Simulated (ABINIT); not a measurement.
# InTe (Fm-3m) in ABINIT: notebook

The runs below take InTe through band structure, equation of state, with HCTH407, BLYP+D3(BJ), BP86.

Everything below comes from runs of ABINIT 10.8.3 (patched build). Logs are shortened: lines on timing, memory, paths and dates and some standing lists are left out, and cuts for length are marked. The log counts tension as positive stress, the text compression.

## Step 1: The structure

It takes space group Fm-3m (No. 225, cubic). The conventional cell has a = 6.160 Å, b = 6.160 Å, c = 6.160 Å, α = 90.00°, β = 90.00°, γ = 90.00°. Around Te (site symmetry m-3m) lie 6 In at 3.08 Å. In (site symmetry m-3m) is surrounded by 6 Te at 3.08 Å.

## Step 2: Band structure, HCTH407

File run.abi:

```
# Datasets: ground state, then fixed potential
ndtset 2

# Pseudopotentials
pp_dirpath "./"
pseudos "Te.GGA_PBE-JTH.xml, In.GGA_PBE-JTH.xml"

# Structure
acell 8.231227049 8.231227049 8.231227049
rprim
     0.0000000000     0.7071067812     0.7071067812
     0.7071067812     0.0000000000     0.7071067812
     0.7071067812     0.7071067812     0.0000000000
ntypat 2
znucl 52 49
natom 2
typat 1 2
xred
     0.5000000000     0.5000000000     0.5000000000
     0.0000000000     0.0000000000     0.0000000000

# Plane-wave basis
ecut 17.0
pawecutdg 34.0

# Exchange and correlation
ixc 27

# Bands and occupations
occopt 3
tsmear 0.00183747

# SCF cycle
nstep 100

# Output
iomode 3
prtwf 0
prteig 0
prtebands 0
prtden1 1
prtvha1 1
prtvclmb1 1
prtpot1 1

# Dataset 1
kptopt1 1
ngkpt1 8 8 8
nshiftk1 1
shiftk1 0.0 0.0 0.0
nband1 14
tolvrs1 1.0e-9

# Dataset 2: bands along G-X-W-K-G-L-U-W-L-K
iscf2 -2
getden2 1
nband2 18
nbdbuf2 2
tolwfr2 1.0e-12
kptopt2 -9
ndivsm2 6
prteig2 1
kptbounds2
     0.0000000000     0.0000000000     0.0000000000
     0.5000000000     0.0000000000     0.5000000000
     0.5000000000     0.2500000000     0.7500000000
     0.3750000000     0.3750000000     0.7500000000
     0.0000000000     0.0000000000     0.0000000000
     0.5000000000     0.5000000000     0.5000000000
     0.6250000000     0.2500000000     0.6250000000
     0.5000000000     0.2500000000     0.7500000000
     0.5000000000     0.5000000000     0.5000000000
     0.3750000000     0.3750000000     0.7500000000
```

Potentials or basis: JTH PAW PBE v2.0.

Run with:

```bash
> abinit run.abi > log 2>&1
```

run.abo:

```text
.Version 10.8.3 of ABINIT
 DATASET    1 : space group Fm -3 m (#225); Bravais cF (face-center cubic)
================================================================================
 Values of the parameters that define the memory need for DATASET  1.
     intxc =       0    ionmov =       0      iscf =       7    lmnmax =      18
     lnmax =       6     mgfft =      32  mpssoang =       3    mqgrid =    3001
     natom =       2  nloc_mem =       2    nspden =       1   nspinor =       1
    nsppol =       1      nsym =      48    n1xccc =       1    ntypat =       2
    occopt =       3   xclevel =       2
       mpw =        1334          nfft =       32768          nkpt =          29
 PAW method is used; the additional fine FFT grid is defined by:
   mgfftf=        45    nfftf =     91125
================================================================================
================================================================================

 DATASET    2 : space group Fm -3 m (#225); Bravais cF (face-center cubic)
================================================================================
 Values of the parameters that define the memory need for DATASET  2.
     intxc =       0    ionmov =       0      iscf =      -2    lmnmax =      18
     lnmax =       6     mgfft =      32  mpssoang =       3    mqgrid =    3001
     natom =       2  nloc_mem =       2    nspden =       1   nspinor =       1
    nsppol =       1      nsym =      48    n1xccc =       1    ntypat =       2
    occopt =       3   xclevel =       2
       mpw =        1351          nfft =       32768          nkpt =         103
 PAW method is used; the additional fine FFT grid is defined by:
   mgfftf=        45    nfftf =     91125
================================================================================
================================================================================

--------------------------------------------------------------------------------
------------- Echo of variables that govern the present computation ------------
--------------------------------------------------------------------------------
 -outvars: echo values of preprocessed input variables --------
            acell      8.2312270490E+00  8.2312270490E+00  8.2312270490E+00 Bohr
              amu      1.27600000E+02  1.14820000E+02
             ecut      1.70000000E+01 Hartree
           getden1          0
           getden2          1
             iscf1          7
             iscf2         -2
                       outvar_i_n : Printing only first  50 k-points.
              ixc          27
           jdtset        1    2
                       outvar_i_n : Printing only first  50 k-points.
           kptopt1          1
           kptopt2         -9
         kptrlatt        8    0    0      0    8    0      0    0    8
          kptrlen1     6.58498164E+01
          kptrlen2     3.00000000E+01
            natom           2
            nband1         14
            nband2         18
           nbdbuf1          0
           nbdbuf2          2
           ndtset           2
           ndivsm1          0
           ndivsm2          6
            ngfft          32      32      32
          ngfftdg          45      45      45
             nkpt1         29
             nkpt2        103
            nstep         100
             nsym          48
           ntypat           2
           occopt           3
        pawecutdg      3.40000000E+01 Hartree
         pawxcdev           0
        prtebands           0
           prteig1          0
           prteig2          1
           prtpot1          1
           prtpot2          0
         prtvclmb1          1
         prtvclmb2          0
           prtvha1          1
           prtvha2          0
            prtwf           0
            rprim      0.0000000000E+00  7.0710678120E-01  7.0710678120E-01
                       7.0710678120E-01  0.0000000000E+00  7.0710678120E-01
                       7.0710678120E-01  7.0710678120E-01  0.0000000000E+00
           shiftk1     0.00000000E+00  0.00000000E+00  0.00000000E+00
           shiftk2     5.00000000E-01  5.00000000E-01  5.00000000E-01
          spgroup         225
           tolvrs1     1.00000000E-09
           tolvrs2     0.00000000E+00
[... 255 lines left out ...]
         ecut(hartree)=     34.000   => boxcut(ratio)=   2.03650
--------------------------------------------------------------------------------

================================================================================
 Non-SCF case, kpt    1 (  0.00000  0.00000  0.00000), residuals and eigenvalues=
  6.18E-13  3.54E-13  5.52E-13  9.85E-13  4.64E-13  9.11E-13  5.13E-13  6.99E-13
  2.69E-13  5.22E-13  4.59E-13  4.11E-13  4.97E-13  6.89E-13  6.37E-13  4.09E-13
  5.97E-07  4.09E-13
 -6.1725E-01 -6.1725E-01 -6.1675E-01 -6.1675E-01 -6.1675E-01 -5.1252E-01
 -1.3047E-01 -1.0981E-01 -1.0981E-01 -1.0981E-01  1.5630E-01  1.5630E-01
  1.5630E-01  1.6944E-01  1.6944E-01  1.6944E-01  2.5613E-01  2.6056E-01
 Non-SCF case, kpt    2 (  0.02941  0.00000  0.02941), residuals and eigenvalues=
  8.72E-13  3.88E-13  3.98E-13  2.59E-13  4.14E-13  6.95E-13  8.73E-13  5.62E-13
  8.40E-13  7.40E-13  7.29E-13  7.55E-13  6.29E-13  4.66E-13  6.10E-13  5.53E-13
  6.65E-06  1.13E-04
[... 696 lines left out ...]
 Non-SCF case, kpt  102 (  0.38750  0.38750  0.72500), residuals and eigenvalues=
  3.94E-13  4.85E-13  6.52E-13  5.13E-13  4.07E-13  5.95E-13  3.00E-13  4.87E-13
  5.14E-13  7.58E-13  9.71E-13  1.97E-13  4.58E-13  9.62E-13  5.88E-13  9.19E-13
  2.92E-07  5.61E-04
 -6.2078E-01 -6.1730E-01 -6.1670E-01 -6.1582E-01 -6.1559E-01 -4.5551E-01
 -2.6258E-01 -2.1427E-01 -1.4414E-01 -9.1198E-02  1.1052E-01  1.1860E-01
  1.7914E-01  2.0228E-01  3.0516E-01  3.2588E-01  4.1895E-01  4.7006E-01
 Non-SCF case, kpt  103 (  0.37500  0.37500  0.75000), residuals and eigenvalues=
  6.35E-13  3.47E-13  6.01E-13  3.80E-13  6.65E-13  7.24E-13  5.37E-13  4.32E-13
  6.46E-13  9.91E-13  8.35E-13  7.63E-13  7.80E-13  7.17E-13  2.43E-13  3.73E-13
  8.89E-09  8.27E-07
 -6.2104E-01 -6.1720E-01 -6.1678E-01 -6.1574E-01 -6.1554E-01 -4.5437E-01
 -2.5644E-01 -2.2002E-01 -1.4810E-01 -9.8917E-02  1.1107E-01  1.2953E-01
  1.7670E-01  2.0909E-01  3.1318E-01  3.3701E-01  4.2466E-01  4.5809E-01

--- !ResultsGS
iteration_state: {dtset: 2, }
comment   : Summary of ground state results
lattice_vectors:
- [  0.0000000,   5.8203565,   5.8203565, ]
- [  5.8203565,   0.0000000,   5.8203565, ]
- [  5.8203565,   5.8203565,   0.0000000, ]
lattice_lengths: [   8.23123,    8.23123,    8.23123, ]
lattice_angles: [ 60.000,  60.000,  60.000, ] # degrees, (23, 13, 12)
lattice_volume:   3.9434719E+02
convergence: {deltae:  0.000E+00, res2:  0.000E+00, residm:  9.988E-13, diffor:  0.000E+00, }
etotal    :  -6.69566463E+01
entropy   :   0.00000000E+00
fermie    :  -4.45121738E-02
cartesian_stress_tensor: null
pressure_GPa: null
xred      :
- [  5.0000E-01,   5.0000E-01,   5.0000E-01, Te]
- [  0.0000E+00,   0.0000E+00,   0.0000E+00, In]
cartesian_forces: null
force_length_stats: {min: null, max: null, mean: null, }
...

 Integrated electronic density in atomic spheres:
 ------------------------------------------------
 Atom  Sphere_radius  Integrated_density
    1        2.31107          3.19934271
    2        2.50645         11.12695215

================================================================================

 ----iterations are completed or convergence reached----

 Mean square residual over all n,k,spin=   58.109E-14; max=  99.882E-14
 reduced coordinates (array xred) for    2 atoms
       0.500000000000      0.500000000000      0.500000000000
       0.000000000000      0.000000000000      0.000000000000

 cartesian coordinates (angstrom) at end:
    1      3.07999999796203     3.07999999796203     3.07999999796203
    2      0.00000000000000     0.00000000000000     0.00000000000000
 length scales=  8.231227049000  8.231227049000  8.231227049000 bohr
              =  4.355777769144  4.355777769144  4.355777769144 angstroms
 Eigenvalues (hartree) for nkpt= 103  k points:
 kpt#   1, nband= 18, wtk=  1.00000, kpt=  0.0000  0.0000  0.0000 (reduced coord)
  -0.61725   -0.61725   -0.61675   -0.61675   -0.61675   -0.51252   -0.13047   -0.10981
  -0.10981   -0.10981    0.15630    0.15630    0.15630    0.16944    0.16944    0.16944
   0.25613    0.26056
 kpt#   2, nband= 18, wtk=  1.00000, kpt=  0.0294  0.0000  0.0294 (reduced coord)
  -0.61725   -0.61724   -0.61674   -0.61671   -0.61671   -0.51218   -0.13920   -0.11043
  -0.11043   -0.10017    0.14778    0.15362    0.15362    0.16699    0.17416    0.17416
   0.25962    0.26148
 kpt#   3, nband= 18, wtk=  1.00000, kpt=  0.0588  0.0000  0.0588 (reduced coord)
  -0.61730   -0.61721   -0.61673   -0.61666   -0.61666   -0.51115   -0.15287   -0.11223
  -0.11223   -0.08389    0.12790    0.14983    0.14983    0.16058    0.18401    0.18401
   0.26228    0.26906
 kpt#   4, nband= 18, wtk=  1.00000, kpt=  0.0882  0.0000  0.0882 (reduced coord)
  -0.61743   -0.61718   -0.61675   -0.61661   -0.61661   -0.50945   -0.16629   -0.11511
  -0.11511   -0.06660    0.10418    0.14737    0.14737    0.15198    0.19641    0.19641
   0.26428    0.28245
 kpt#   5, nband= 18, wtk=  1.00000, kpt=  0.1176  0.0000  0.1176 (reduced coord)
[... 381 lines left out ...]
  -0.13406   -0.07295    0.09353    0.09384    0.17649    0.20043    0.29852    0.30071
   0.41696    0.45965
 kpt# 101, nband= 18, wtk=  1.00000, kpt=  0.4000  0.4000  0.7000 (reduced coord)
  -0.62045   -0.61741   -0.61662   -0.61590   -0.61563   -0.45738   -0.26969   -0.20437
  -0.13943   -0.08256    0.10466    0.10646    0.18179    0.19703    0.30036    0.31221
   0.41837    0.46907
 kpt# 102, nband= 18, wtk=  1.00000, kpt=  0.3875  0.3875  0.7250 (reduced coord)
  -0.62078   -0.61730   -0.61670   -0.61582   -0.61559   -0.45551   -0.26258   -0.21427
  -0.14414   -0.09120    0.11052    0.11860    0.17914    0.20228    0.30516    0.32588
   0.41895    0.47006
 kpt# 103, nband= 18, wtk=  1.00000, kpt=  0.3750  0.3750  0.7500 (reduced coord)
  -0.62104   -0.61720   -0.61678   -0.61574   -0.61554   -0.45437   -0.25644   -0.22002
  -0.14810   -0.09892    0.11107    0.12953    0.17670    0.20909    0.31318    0.33701
   0.42466    0.45809

== END DATASET(S) ==============================================================
================================================================================

 -outvars: echo values of variables after computation  --------
            acell      8.2312270490E+00  8.2312270490E+00  8.2312270490E+00 Bohr
           etotal1    -6.6956646339E+01
            fcart1    -0.0000000000E+00 -0.0000000000E+00 -0.0000000000E+00
                      -0.0000000000E+00 -0.0000000000E+00 -0.0000000000E+00
            rprim      0.0000000000E+00  7.0710678120E-01  7.0710678120E-01
                       7.0710678120E-01  0.0000000000E+00  7.0710678120E-01
                       7.0710678120E-01  7.0710678120E-01  0.0000000000E+00
           strten1    -1.5464291524E-04 -1.5464291524E-04 -1.5464291524E-04
                       0.0000000000E+00  0.0000000000E+00  0.0000000000E+00
           xangst      3.0799999980E+00  3.0799999980E+00  3.0799999980E+00
                       0.0000000000E+00  0.0000000000E+00  0.0000000000E+00
             xred      5.0000000000E-01  5.0000000000E-01  5.0000000000E-01
                       0.0000000000E+00  0.0000000000E+00  0.0000000000E+00
 Calculation completed.
```

Wall time 71 s (1 thread of Arm Neoverse V1, shared host); peak memory 0.14 GiB.

Results:

| Quantity | Value |
| --- | --- |
| Free energy | -1821.9832 eV |
| Band gap on the k mesh | none (metal or under the smearing width) |
| Valence electrons inside the program's atomic spheres | Te 3.20; In 11.13 |

Levels at the corners of the path, in eV from the Fermi level:
| point | band 6 | band 7 | band 8 | band 9 | band 10 | band 11 | band 12 | band 13 | band 14 | band 15 |
| --- | --- | --- | --- | --- | --- | --- | --- | --- | --- | --- |
| Γ | -12.74 | -2.34 | -1.78 | -1.78 | -1.78 | 5.46 | 5.46 | 5.46 | 5.82 | 5.82 |
| X | -11.10 | -5.19 | -4.11 | -3.33 | -3.33 | 3.16 | 6.93 | 6.93 | 8.08 | 10.83 |
| W | -11.11 | -5.55 | -4.41 | -4.41 | 0.15 | 2.64 | 5.61 | 5.61 | 8.25 | 8.25 |
| K | -11.15 | -5.77 | -4.78 | -2.82 | -1.48 | 4.23 | 4.74 | 6.02 | 6.90 | 9.73 |
| Γ | -12.74 | -2.34 | -1.78 | -1.78 | -1.78 | 5.46 | 5.46 | 5.46 | 5.82 | 5.82 |
| L | -11.63 | -6.98 | -1.53 | -1.53 | 1.34 | 2.00 | 2.00 | 2.06 | 9.26 | 10.13 |
| U | -11.15 | -5.77 | -4.78 | -2.82 | -1.48 | 4.23 | 4.74 | 6.02 | 6.90 | 9.73 |
| W | -11.11 | -5.55 | -4.41 | -4.41 | 0.15 | 2.64 | 5.61 | 5.61 | 8.25 | 8.25 |
| L | -11.63 | -6.98 | -1.53 | -1.53 | 1.34 | 2.00 | 2.00 | 2.06 | 9.26 | 10.13 |
| K | -11.15 | -5.77 | -4.78 | -2.82 | -1.48 | 4.23 | 4.74 | 6.02 | 6.90 | 9.73 |

Caveat: the cutoff is too short for stress, so the log's stress isn't used; the PAW data sets were made with another functional, which shifts forces and pressure a little; spin-orbit coupling is left out, which moves the levels of the heavy elements.

## Step 3: Equation of state, BLYP+D3(BJ)

File run.abi:

```
ndtset 7
getwfk -1
scalecart1 3*0.9795861087
scalecart2 3*0.9864848297
scalecart3 3*0.9932883884
scalecart4 3*1.0000000000
scalecart5 3*1.0066227096
scalecart6 3*1.0131594038
scalecart7 3*1.0196128224

pp_dirpath "./"
pseudos "Te.GGA_PBE-JTH.xml, In.GGA_PBE-JTH.xml"

acell 8.231227049 8.231227049 8.231227049
rprim
     0.0000000000     0.7071067812     0.7071067812
     0.7071067812     0.0000000000     0.7071067812
     0.7071067812     0.7071067812     0.0000000000
ntypat 2
znucl 52 49
natom 2
typat 1 2
xred
     0.5000000000     0.5000000000     0.5000000000
     0.0000000000     0.0000000000     0.0000000000

ecut 17.0
pawecutdg 34.0

kptopt 1
ngkpt 8 8 8
nshiftk 1
shiftk 0.0 0.0 0.0

ixc -106131
vdw_xc 7

nband 14
occopt 3
tsmear 0.00183747

nstep 100
tolvrs 1.0e-9

iomode 3
prtwf 1
prtden 0
prteig 0
prtebands 0
```

Potentials or basis: JTH PAW PBE v2.0.

Run with:

```bash
> abinit run.abi > log 2>&1
```

Wall time 1.9 min (1 thread of Arm Neoverse V1, shared host); peak memory 0.15 GiB.

Results (log left out):

```yaml
Equilibrium_volume: 30.18 Å³/atom
Bulk_modulus: 46 GPa
Pressure_derivative_of_the_bulk_modulus: "3.9 (rough: it moves with the points fitted)"
```

Energy against volume, from the lowest point:
```tsv
volume (Å³/atom)	energy (meV/atom)
27.465	40.95
28.049	24.15
28.634	12.39
29.218	4.55
29.802	0.51
30.387	0.00
30.971	2.74
```

Caveat: the cutoff is too short for stress, so the log's stress isn't used; pressures at fixed basis lie under the slope of the energies; the PAW data sets were made with another functional, which shifts forces and pressure a little. Zero-point motion and thermal expansion aren't in these numbers.

(Continued in part 2 of 2.)
